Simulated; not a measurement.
# Ge (Cmmm): further runs, part 2 of 2

The steps go on from the part before.

### 3 Relaxation of cell and atoms, PBEsol, target pressure 2 GPa, at which the enthalpy is minimised

File input.yaml:

```yaml
crystal:
  lattice:
    - [1.397149, -2.600516, 0.0]
    - [1.397149, 2.600516, 0.0]
    - [0.0, 0.0, 2.698231]
  atoms:
    - { symbol: Ge, position: [0.5, 0.5, 0.0] }
hamiltonian:
  xc: pbesol
  pseudopotentials: { kind: paw }
kpoints:
  mp_grid: { grid: [11, 11, 10] }
scf:
  occupations: { method: fermi_dirac, width: 0.05 }
output:
  forces: true
  stress: true
  eigenvalues: true
  write_density: true
  write_potential: true
  elf: true
  volumetric_format: npy
relax:
  f_tol: 0.01
  max_steps: 40
  cell: { stress_tol: 0.05, p_target: 2.0 }
```

Potentials or basis: built-in PAW.

Run with:

```
dft run input.yaml --threads 2 --pin off --max-ram 5632MiB --backend cpu --events-out ev --progress --plain --runs-dir out
```

The program printed:

```text
Warning: RAYON_NUM_THREADS=2 ignored (pool sized by the plan → 2); use --threads N
Engine: dft, aarch64-unknown-linux-gnu
Pseudopotentials: kind: paw
Pseudopotential: Ge, paw, valence charge 14, recommended cutoff 420 eV (normal), Ge.paw
Functional definition: PBEsol
  exchange = pbesol_x
  correlation = pbesol_c
Crystal: 1 atoms, lattice volume = 19.607 Å³
Basis set: ecut = 420 eV, 397 PW (Γ), exchange–correlation on 40×40×40 points (8 copies of the dense FFT grid, shifted against one another)
Bands: 11, of which v1, the nominal top of the filled ones, is band 7 counted from 1 (6 counted from 0)
Symmetry: 8 space group operations
Space group: Cmmm (ITA 65), of the structure as read, at distance tolerance 2.7e-5 Å
k-points: 216 of 1210
Non-local potential: Ge, projectors of the file, l = 0: 2, l = 1: 2, l = 2: 3, l = 3: 1
PAW form: soft (Blöchl's): semilocal exchange-correlation on the pseudo side does not see the compensation charge
PAW frozen core: Ge, regenerated for the run's functional, and the local potential with it (the file was generated under x = pbe(κ = 0.804, μ = 0.2195149727645171), c = pbe(β = 0.06672455060314922))
PAW one-centre angular grid: Ge, 590 points (default); XC on 64 Gauss nodes
Initial density: superposition of atomic densities (neutral atoms: chi_scale 0, normalization atom), corrected by the library's trained network
Initial wavefunctions: pseudopotential atomic-orbital guess
Functional: x = pbesol(κ = 0.804, μ = 0.12345679012345678), c = pbesol(β = 0.046)
SCF iter   1: F=—  HF=-4253.295842 eV  |F-HF|=—  |Δ(HF+E_count)|=         —  Δρ=2.14e-3  dr2=5.91e-4  ethr=1.77e-3  ⟨swp⟩=5.7  Hψ=13884  notcnv=0
preconditioner: auto → none  [metal: Δε(μ)=0.060 eV  Ē_g=26.889 eV  σ=0.050 eV  W_gap=0.27  n_scr=8 (ndim 8)  ℏωp=31.4 eV  f_vac=0.000  D(μ)=0.48/eV (n_scr^D=0)  sad-step TF]
SCF iter   2: F=—  HF=-4253.295379 eV  |F-HF|=—  |Δ(HF+E_count)|=   4.63e-4  Δρ=1.14e-3  dr2=2.39e-4  ethr=4.22e-6  ⟨swp⟩=2.0  Hψ=5349  notcnv=0
SCF iter   3: F=—  HF=-4253.295342 eV  |F-HF|=—  |Δ(HF+E_count)|=   3.64e-5  Δρ=3.08e-4  dr2=1.40e-5  ethr=1.71e-6  ⟨swp⟩=1.2  Hψ=2416  notcnv=0
SCF iter   4: F=—  HF=-4253.295331 eV  |F-HF|=—  |Δ(HF+E_count)|=   1.09e-5  Δρ=4.05e-5  dr2=1.68e-7  ethr=9.98e-8  ⟨swp⟩=1.3  Hψ=2493  notcnv=0
iter 5 did not close the SCF: its close was put off for the readings that it lacked (scf_convergence_deferred on its scf_iter line)
SCF iter   5: F=-4253.295331 eV  HF=-4253.295331 eV  |F-HF|=1.25e-9  |Δ(HF+E_count)|=   7.49e-8  Δρ=3.73e-6  dr2=1.69e-9  ethr=1.20e-9  ⟨swp⟩=2.4  Hψ=3416  notcnv=0
SCF iter   6: F=-4253.295331 eV  HF=-4253.295331 eV  |F-HF|=3.07e-10  |Δ(HF+E_count)|=   1.68e-9  Δρ=8.93e-7  dr2=1.54e-10  ethr=1.20e-11  ⟨swp⟩=4.2  Hψ=10872  notcnv=0
SCF 1 converged in 6 iterations: F = -4253.295331 eV  dr2 = 1.54e-10
relax step   1: F+E_penalty+E_count = -4253.29533141 eV  Δ(F+E_penalty+E_count) = +0.000e0 eV  max|allowed force component| = 0.000e0 eV/Å  Δτ_max = 0.0000 Å  P = -4.060 GPa  Ω = 19.607 Å³  (6 SCF iters, dr2 threshold 1.00e-7 eV, accepted)
Crystal: 1 atoms, lattice volume = 17.833 Å³
Basis set: ecut = 420 eV, 349 PW (Γ), exchange–correlation on 40×40×40 points (8 copies of the dense FFT grid, shifted against one another)
Initial density: handed on by an earlier stage of this run
Initial wavefunctions: those handed on with the density
iter 1 solved again at ethr=6.08e-6 eV; its pass at ethr=3.10e-3 eV (dr2=8.51e-4 eV) is discarded
SCF iter   1: F=—  HF=-4253.310916 eV  |F-HF|=—  |Δ(HF+E_count)|=         —  Δρ=2.83e-3  dr2=8.66e-4  ethr=6.08e-6  ⟨swp⟩=1.2  Hψ=19045  notcnv=0
preconditioner: auto → none  [metal: Δε(μ)=0.020 eV  Ē_g=27.466 eV  σ=0.050 eV  W_gap=0.10  n_scr=4 (ndim 8)  ℏωp=32.9 eV  f_vac=0.000  D(μ)=0.46/eV (n_scr^D=0)]
SCF iter   2: F=—  HF=-4253.311087 eV  |F-HF|=—  |Δ(HF+E_count)|=   1.70e-4  Δρ=1.43e-3  dr2=1.95e-4  ethr=6.08e-6  ⟨swp⟩=1.0  Hψ=2376  notcnv=0
SCF iter   3: F=—  HF=-4253.311172 eV  |F-HF|=—  |Δ(HF+E_count)|=   8.49e-5  Δρ=1.15e-4  dr2=1.73e-6  ethr=1.39e-6  ⟨swp⟩=2.0  Hψ=3593  notcnv=0
SCF iter   4: F=—  HF=-4253.311164 eV  |F-HF|=—  |Δ(HF+E_count)|=   7.93e-6  Δρ=4.38e-5  dr2=1.78e-7  ethr=7.14e-10  ⟨swp⟩=8.5  Hψ=18674  notcnv=0
[... 33 lines left out ...]
SCF iter   3: F=-4253.313727 eV  HF=-4253.313727 eV  |F-HF|=6.67e-9  |Δ(HF+E_count)|=   4.68e-8  Δρ=5.21e-6  dr2=2.78e-9  ethr=1.27e-10  ⟨swp⟩=5.0  Hψ=12189  notcnv=0
SCF 6 converged in 3 iterations: F = -4253.313727 eV  dr2 = 2.78e-9
relax step   6: F+E_penalty+E_count = -4253.31372734 eV  Δ(F+E_penalty+E_count) = -1.069e-4 eV  max|allowed force component| = 0.000e0 eV/Å  Δτ_max = 0.0000 Å  P = +2.002 GPa  Ω = 17.945 Å³  energy of the carried Pulay correction = +3.087e-4 eV  (3 SCF iters, dr2 threshold 1.78e-8 eV, accepted)
Basis set: ecut = 420 eV, 361 PW (Γ), exchange–correlation on 40×40×36 points (8 copies of the dense FFT grid, shifted against one another)
Initial wavefunctions: pseudopotential atomic-orbital guess (no wavefunctions were taken with the density)
iter 1 solved again at ethr=4.14e-9 eV; its pass at ethr=3.10e-3 eV (dr2=5.80e-7 eV) is discarded
SCF iter   1: F=—  HF=-4253.313360 eV  |F-HF|=—  |Δ(HF+E_count)|=         —  Δρ=5.94e-5  dr2=1.28e-7  ethr=4.14e-9  ⟨swp⟩=2.9  Hψ=19436  notcnv=0
SCF iter   2: F=—  HF=-4253.313369 eV  |F-HF|=—  |Δ(HF+E_count)|=   9.14e-6  Δρ=5.47e-5  dr2=2.19e-7  ethr=9.15e-10  ⟨swp⟩=2.0  Hψ=3896  notcnv=0
SCF iter   3: F=—  HF=-4253.313369 eV  |F-HF|=—  |Δ(HF+E_count)|=   5.55e-8  Δρ=1.23e-5  dr2=6.65e-9  ethr=9.15e-10  ⟨swp⟩=2.4  Hψ=3701  notcnv=0
SCF iter   4: F=—  HF=-4253.313369 eV  |F-HF|=—  |Δ(HF+E_count)|=   3.45e-9  Δρ=1.84e-6  dr2=2.78e-10  ethr=4.75e-11  ⟨swp⟩=2.0  Hψ=3817  notcnv=0
SCF iter   5: F=-4253.313369 eV  HF=-4253.313369 eV  |F-HF|=0.00e0  |Δ(HF+E_count)|=  1.46e-11  Δρ=5.79e-8  dr2=3.51e-13  ethr=1.00e-12  ⟨swp⟩=3.7  Hψ=9247  notcnv=0
SCF 7 converged in 5 iterations: F = -4253.313369 eV  dr2 = 3.51e-13
relax step   7: F+E_penalty+E_count = -4253.31336944 eV  Δ(F+E_penalty+E_count) = +3.579e-4 eV  max|allowed force component| = 0.000e0 eV/Å  Δτ_max = 0.0000 Å  P = +2.009 GPa  Ω = 17.945 Å³  stress off target by 2.68e-2 GPa  SCF on the basis re-selected at this cell (its energy is not comparable with the rows above)  (5 SCF iters)
basis re-selected at this cell: Δ(F+E_penalty+E_count) = +3.579e-4 eV, ΔP = +0.007 GPa vs the last step (what re-selecting the basis moved, of the pressure what is left beyond the Pulay correction that the steps carried, after the strain that the cell walked since its last selection, with what the two solves' SCF thresholds leave and, on support functions, any second-order correction that the steps lacked; it is no measure of the basis error at this ecutwfc). The dense FFT grid was sized anew with the basis: this SCF ran on 20×20×18 points, the steps before it on 20×20×20, so part of this shift can come from that change (see relax.cell in the input reference). This SCF's stress stands 2.68e-2 GPa from its target on what of the cell is left free (relax.cell.stress_tol is 5.00e-2 GPa) and its largest allowed force component is 0.00e0 eV/Å (relax.f_tol is 1.00e-2 eV/Å): within both
SCF converged after 5 iterations
Free energy (F): -4253.313369 eV
Harris-Foulkes:  -4253.313369 eV  (|F-HF|=0.00e0)
Internal energy: -4253.309187 eV  (E = F + TS)
E sigma→0 (E₀):  -4253.311278 eV
Entropy (-TS):   -0.004183 eV (-4.183 meV/atom)
Fermi energy:    11.604597 eV
--- Per-component energies (eV) ---
  E_band       = -106.169210
  E_kinetic    = 111.547628
  E_local      = -2118.233525  (includes V_loc(G=0)·N_el)
  E_nonlocal   = 418.106404
  E_hartree    = 928.451065
  E_xc         = -75.496319
  E_vxc        = -65.350441  (∫ρ·V_xc dr)
  E_paw        = -1976.891752  (= ΣΔE_a)
  E_vpaw       = -309.141697  (= ΣTr[D̂ρ^β])
  E_aug_tail   = 0.000292  (compensation charges beyond the density's cutoff)
  E_ewald      = -1541.710917
  E_core_change = 0.917936  (= ΣΔE_core)
  E_smearing   = -0.004183  (= −TS)
  E_closure    = 0.000000  (closes the sum)
  Σ components = -4253.313369   (vs F -4253.313369, Δ=0.00e0)
--- Forces (eV/Å), atoms counted from 1 ---
  atom   1  Ge    -0.00000000     0.00000000     0.00000000
  max |Σ_I F_I| component: 2.52e-29 eV/Å
--- Stress (GPa, compression-positive) ---
        2.026751       0.000000       0.000000
        0.000000       2.004014       0.000000
        0.000000       0.000000       1.997129
  P = ⅓ Tr σ = 2.0093 GPa (20.093 kbar)
--- Band table (eV; the first three rows and the last of 216) ---
  k-point 0: bands = ["-13.2045", "-13.1183", "-13.1014", "-12.9350", "-12.9301", "-2.0463", "18.2808", "20.3218", "20.6966", "21.8034", "25.8192"]
  k-point 1: bands = ["-13.1828", "-13.1171", "-13.1003", "-12.9425", "-12.9375", "-1.8394", "15.7484", "20.5240", "20.8991", "24.3525", "26.0227"]
  k-point 2: bands = ["-13.1265", "-13.1137", "-13.0974", "-12.9620", "-12.9569", "-1.2214", "12.3249", "21.1075", "21.4835", "26.3864", "26.8603"]
  k-point 215: bands = ["-13.1518", "-13.1110", "-13.0275", "-12.9525", "-12.8526", "7.0041", "9.3499", "9.5814", "15.0663", "19.4545", "24.8112"]
--- Relaxed structure (6 steps of the walk, 6 accepted, 1 SCFs on fresh bases) ---
  F+E_penalty+E_count = -4253.31336944 eV   max|allowed force component| = 0.000e0 eV/Å   (the final SCF, on the basis selected at the relaxed cell)
  cell:  # Å, volume = 17.9449 Å³
    - [1.3860713024052094, -2.4444664548289383, 0.0]
    - [1.3860713024052094, 2.4444664548289383, 0.0]
    - [0.0, 0.0, 2.648135739515006]
  atoms:
    - { symbol: Ge, position: [0.49999999999999994, 0.49999999999999994, 0.0] }
```

rho_z.tsv:

```text
# z_ang	rho[e/angstrom^3]
# format = dft-planar-average/11
# lattice	1.386071302	-2.444466455	0.000000000
# lattice	1.386071302	2.444466455	0.000000000
# lattice	0.000000000	0.000000000	2.648135740
# sites	1
# site	32	1.386071302	0.000000000	0.000000000
0.000000	2.777770e0
0.147119	2.274604e0
0.294237	1.339595e0
0.441356	7.011527e-1
0.588475	4.111893e-1
0.735593	2.831568e-1
[... 10 lines left out ...]
2.353898	1.339595e0
2.501017	2.274604e0
```

v_z.tsv:

```text
# z_ang	v_es[eV]	v_tot[eV]
# format = dft-planar-average/11
# xc	pbesol
# density_cutoff_ev	1680
# datasets	Ge=:simpson_from_first_knot:soft:shift=-1170623
# lattice	1.386071302	-2.444466455	0.000000000
# lattice	1.386071302	2.444466455	0.000000000
# lattice	0.000000000	0.000000000	2.648135740
# sites	1
# site	32	1.386071302	0.000000000	0.000000000
0.000000	-2.550135e0	-1.584209e1
0.147119	-2.032131e0	-1.517592e1
0.294237	-5.650971e-1	-1.325827e1
0.441356	1.626984e0	-1.033828e1
0.588475	4.321764e0	-6.773536e0
0.735593	7.304746e0	-2.980379e0
[... 10 lines left out ...]
2.353898	-5.650971e-1	-1.325827e1
2.501017	-2.032131e0	-1.517592e1
```

Run time: 13 s. Hardware: 2 threads of Arm Neoverse V1, shared host; peak memory 0.34 GiB.

What came out:

| Item | Value |
| --- | --- |
| Free energy | -4253.3134 eV |
| Relaxed volume | 17.94 Å³/atom |
| Relaxed cell | a = 2.810 Å, b = 2.810 Å, c = 2.648 Å, α = 90.00°, β = 90.00°, γ = 120.89° |
| Space group after relaxing (to 0.05 Å) | Cmmm (No. 65) |
| Energy change on relaxing (the enthalpy is what falls) | -18.0 meV/atom |
| Ionic steps | 7 |
| Pressure after relaxing | 2.0 GPa |
| Band gap on the k mesh | none (metal or under the smearing width) |

Step by step:
```
step  energy change (eV)  largest force (eV/Å)  volume (Å³)
   1              0.0000                0.0000        19.61
   2             -0.0158                0.0000        17.83
   3             -0.0179                0.0000        17.93
   4             -0.0183                0.0000        17.95
   5             -0.0183                0.0000        17.94
   6             -0.0184                0.0000        17.94
   7             -0.0180                0.0000        17.94
```

Final structure:
```xyz
1
Lattice="1.3861 -2.4445 0.0000 1.3861 2.4445 0.0000 0.0000 0.0000 2.6481" Properties=species:S:1:pos:R:3 pbc="T T T"
Ge    1.3861    0.0000    0.0000
```

Caveat: the plane-wave basis is chosen anew once the cell has moved, so the energies of steps on either side of that aren't comparable; the PAW data sets come from PBE, with cores solved anew for the run's functional, which leaves a small shift of forces and pressure.

### 4 Relaxation of cell and atoms, PBEsol, target pressure 5 GPa, at which the enthalpy is minimised

input.yaml: that of step 3 with these lines changed.

```diff
@@ -18,6 +18,2 @@
   eigenvalues: true
-  write_density: true
-  write_potential: true
-  elf: true
-  volumetric_format: npy
 relax:
@@ -25,2 +21,2 @@
   max_steps: 40
-  cell: { stress_tol: 0.05, p_target: 2.0 }
+  cell: { stress_tol: 0.05, p_target: 5.0 }
```

Run with:

```
dft run input.yaml --threads 2 --pin off --max-ram 5632MiB --backend cpu --events-out ev --progress --plain --runs-dir out
```

Wall time 12 s (2 threads of Arm Neoverse V1, shared host); peak memory 0.34 GiB.

It converged, with:

```
Free energy                                            : -4253.3010 eV
Relaxed volume                                         : 17.37 Å³/atom
Relaxed cell                                           : a = 2.783 Å, b = 2.783 Å, c = 2.618 Å, α = 90.00°, β = 90.00°, γ = 121.04°
Space group after relaxing (to 0.05 Å)                 : Cmmm (No. 65)
Energy change on relaxing (the enthalpy is what falls) : -5.7 meV/atom
Ionic steps                                            : 7
Pressure after relaxing                                : 5.0 GPa
Band gap on the k mesh                                 : none (metal or under the smearing width)
```

Step by step:
| step | energy change (eV) | largest force (eV/Å) | volume (Å³) |
| --- | --- | --- | --- |
| 1 | 0.0000 | 0.0000 | 19.61 |
| 2 | -0.0106 | 0.0000 | 17.61 |
| 3 | -0.0027 | 0.0000 | 17.27 |
| 4 | -0.0059 | 0.0000 | 17.36 |
| 5 | -0.0059 | 0.0000 | 17.37 |
| 6 | -0.0062 | 0.0000 | 17.37 |
| 7 | -0.0057 | 0.0000 | 17.37 |

Final structure:
```
CELL_PARAMETERS angstrom
1.36946 -2.42251 0.00000
1.36946 2.42251 0.00000
0.00000 0.00000 2.61817
ATOMIC_POSITIONS crystal
Ge 0.50000 0.50000 0.00000
```

Levels at points of the mesh, in eV from the Fermi level:
```tsv
k point	band 5	band 6	band 7	band 8	band 9	band 10
(0.00, 0.00, 0.00)	-24.55	-13.94	6.87	8.95	9.41	10.35
(0.00, 0.00, -0.50)	-24.60	-9.75	-6.53	12.19	12.66	17.64
```

Caveat: the plane-wave basis is chosen anew once the cell has moved, so the energies of steps on either side of that aren't comparable; the PAW data sets come from PBE, with cores solved anew for the run's functional, which leaves a small shift of forces and pressure.

### 5 Relaxation of cell and atoms, PBEsol, target pressure 10 GPa, at which the enthalpy is minimised

input.yaml: that of step 4 with these lines changed.

```diff
@@ -21,2 +21,2 @@
   max_steps: 40
-  cell: { stress_tol: 0.05, p_target: 5.0 }
+  cell: { stress_tol: 0.05, p_target: 10.0 }
```

Run with:

```
dft run input.yaml --threads 2 --pin off --max-ram 5632MiB --backend cpu --events-out ev --progress --plain --runs-dir out
```

Wall time 12 s (2 threads of Arm Neoverse V1, shared host); peak memory 0.34 GiB.

It converged, with:

```
Free energy                                            : -4253.2654 eV
Relaxed volume                                         : 16.60 Å³/atom
Relaxed cell                                           : a = 2.743 Å, b = 2.743 Å, c = 2.578 Å, α = 90.00°, β = 90.00°, γ = 121.15°
Space group after relaxing (to 0.05 Å)                 : Cmmm (No. 65)
Energy change on relaxing (the enthalpy is what falls) : +29.9 meV/atom
Ionic steps                                            : 7
Pressure after relaxing                                : 10.0 GPa
Band gap on the k mesh                                 : none (metal or under the smearing width)
```

The path:
| step | energy change (eV) | largest force (eV/Å) | volume (Å³) |
| --- | --- | --- | --- |
| 1 | 0.0000 | 0.0000 | 19.61 |
| 2 | -0.0037 | 0.0000 | 17.40 |
| 3 | 0.0503 | 0.0000 | 16.30 |
| 4 | 0.0286 | 0.0000 | 16.61 |
| 5 | 0.0293 | 0.0000 | 16.60 |
| 6 | 0.0292 | 0.0000 | 16.60 |
| 7 | 0.0299 | 0.0000 | 16.60 |

Final structure:
```
Ge
1.0
     1.34772   -2.38931    0.00000
     1.34772    2.38931    0.00000
     0.00000    0.00000    2.57766
Ge
1
Direct
  0.50000 0.50000 0.00000
```

Levels at points of the mesh, in eV from the Fermi level:
```csv
k point,band 5,band 6,band 7,band 8,band 9,band 10
"(0.00, 0.00, 0.00)",-24.57,-14.37,7.13,9.31,9.84,10.56
"(0.00, 0.00, -0.50)",-24.65,-9.93,-6.87,12.80,13.34,18.05
```

Caveat: the volume moved by over 15 %; the plane-wave basis is chosen anew once the cell has moved, so the energies of steps on either side of that aren't comparable; the PAW data sets come from PBE, with cores solved anew for the run's functional, which leaves a small shift of forces and pressure.

### 6 Summary

```csv
cell,target pressure (GPa),gap on the mesh (eV),pressure (GPa)
relaxed,0,none,0.0
relaxed to 2 GPa,2,none,2.0
relaxed to 5 GPa,5,none,5.0
relaxed to 10 GPa,10,none,10.0
```

Alike in all rows: task relaxation of cell and atoms; level PBEsol; potentials or basis built-in PAW; no spin polarisation; k mesh 11 × 11 × 10; cutoff (eV) 420; smearing fermi-dirac 0.05 eV.

Caveats: the plane-wave basis is chosen anew once the cell has moved, so the energies of steps on either side of that aren't comparable; the PAW data sets come from PBE, with cores solved anew for the run's functional, which leaves a small shift of forces and pressure; the volume moved by over 15 % (some runs).

Total energies depend on the potentials used, so only differences within one code and one set of settings carry meaning.
